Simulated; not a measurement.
## Gradients around a point defect in KBr with a K vacancy

Defect: a K vacancy, cell charge -1, 53 atoms; a supercell of KBr (rock salt type, Fm-3m) built from a structure deposited in the COD, with all atoms left at the host's positions.

Space group Fm-3m (No. 225); a = 19.8000 Å.

| site | Wyckoff | site symmetry | x | y | z |
| --- | --- | --- | --- | --- | --- |
| K1 | 48h | m.m2 | 0.1667 | 0.1667 | 0.0000 |
| K4 | 32f | .3m | 0.3333 | 0.1667 | 0.1667 |
| K14 | 24e | 4m.m | 0.5000 | 0.5000 | 0.3333 |
| Br27 | 32f | .3m | 0.1667 | 0.1667 | 0.1667 |
| Br29 | 24e | 4m.m | 0.5000 | 0.5000 | 0.1667 |
| Br31 | 48i | m.m2 | 0.5000 | 0.3333 | 0.3333 |
| Br40 | 4b | m-3m | 0.5000 | 0.5000 | 0.5000 |

One atom of each set is listed; the run and its k-mesh use a cell of 53 atoms with edges of 14.00, 14.00, 14.00 Å.

The vacancy sits at fractional position (0.0000, 0.0000, 0.0000).

Computed with an electronic-structure code: DFT, PBE, plane waves and PAW, scalar-relativistic, 420 eV cutoff, Γ-centred 2×2×2 k-points, Fermi–Dirac smearing 0.01 eV, cell charge -1.

V_zz is the principal component of the electric field gradient with the largest magnitude, η = (V_xx − V_yy)/V_zz and C_Q = eQV_zz/h.

Moments used: Q(79Br) = 308.7 mb; Q(39K) = 60.30 mb.

(1) List the sites by distance from the defect with their parameters.

Results:

(1) The run is not spin-polarised.

```tsv
site	atoms alike	distance (Å)	to the next image (Å)	V_zz (10²¹ V/m²)	η	C_Q (MHz)
Br29	6	3.30	11.90	-3.58	0.00	-26.8
K1	12	4.67	9.33	0.28	0.29	0.414
Br27	8	5.72	9.90	-0.74	0.00	-5.54
K14	6	6.60	10.44	-0.37	0.00	-0.545
Br31	12	7.38	7.38	-0.92	0.21	-6.88
K4	8	8.08	8.08	<0.005	–	≈0
Br40	1	9.90	9.90	0.00	–	0
```

In the pure host every site is cubic and has no gradient, so all of these come from the defect and its images.

The defect repeats with the cell of 53 atoms, so it feels its images. Br31, K4 and Br40 lie about as near to a second image as to the first, so V_zz and η there (zeros too) aren't those beside a lone defect. A uniform background compensates the cell's charge. The neighbours have not yet relaxed around the defect (largest force 0.24 eV/Å), so a real crystal will differ.

Cost: the run behind this (53 atoms in its input) needed 30 s (wall time) on 4 threads of Intel Xeon Platinum 8375C (Ice Lake). Launch command: `dft run input.yaml --threads 4 --pin off --max-ram 8192MiB --backend cpu --events-out ev --progress --plain --runs-dir out`. The machine was shared with other jobs. The program was a development build.
